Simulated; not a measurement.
# K3SiF7, one structure, two calculations

Cell: a Materials Project structure (computed, not necessarily an observed phase), atoms as given.

Space group P4/mbm (No. 127); a = 7.6098, c = 5.5061 Å.

| site | Wyckoff | site symmetry | x | y | z |
| --- | --- | --- | --- | --- | --- |
| K1 | 4h | m.2m | 0.3076 | 0.8076 | 0.5000 |
| K5 | 2a | 4/m.. | 0.5000 | 0.5000 | 0.0000 |
| Si | 2d | m.mm | 0.0000 | 0.5000 | 0.0000 |
| F9 | 8k | ..m | 0.1104 | 0.6104 | 0.7800 |
| F17 | 2b | 4/m.. | 0.0000 | 0.0000 | 0.5000 |
| F19 | 4g | m.2m | 0.6573 | 0.1573 | 0.0000 |

One atom of each set is listed.

First run. The numbers come from a DFT calculation (PBE, plane waves and PAW, scalar-relativistic, 420 eV cutoff, Γ-centred 3×3×4 k-points, Fermi–Dirac smearing 0.02 eV).

```csv
site,V_zz (10²¹ V/m²),η
K1,-0.21,0.75
K5,-1.61,0.00
Si,0.26,0.62
F9,11.38,0.10
F17,0.44,0.00
F19,10.41,0.04
```

Second run. The same atoms and settings, except that the cutoff is 550 eV.

Question: What does the second run give?

Answer: 

| site | V_zz | η | change of V_zz |
| --- | --- | --- | --- |
| K1 | -0.21 | 0.74 | 0.00 |
| K5 | -1.61 | 0.00 | 0.00 |
| Si | 0.26 | 0.64 | 0.00 |
| F9 | 11.43 | 0.10 | +0.05 |
| F17 | 0.43 | 0.00 | -0.01 |
| F19 | 10.45 | 0.04 | +0.04 |

The largest change of V_zz is on F9, from 11.38 to 11.43.

The largest force is 0.3 eV/Å, so the atoms aren't at the calculated equilibrium and relaxing them would move these values.

Run times: of two timed runs behind this (inputs of 22 atoms), the shorter needed 53 s of wall time and the longer 73 s, on one thread of Arm Neoverse N1. Launch command: `dft run input.yaml --threads 1 --pin off --max-ram 2560MiB --backend cpu --events-out ev --progress --plain --runs-dir out`. The hosts were shared, and the program was a development build.
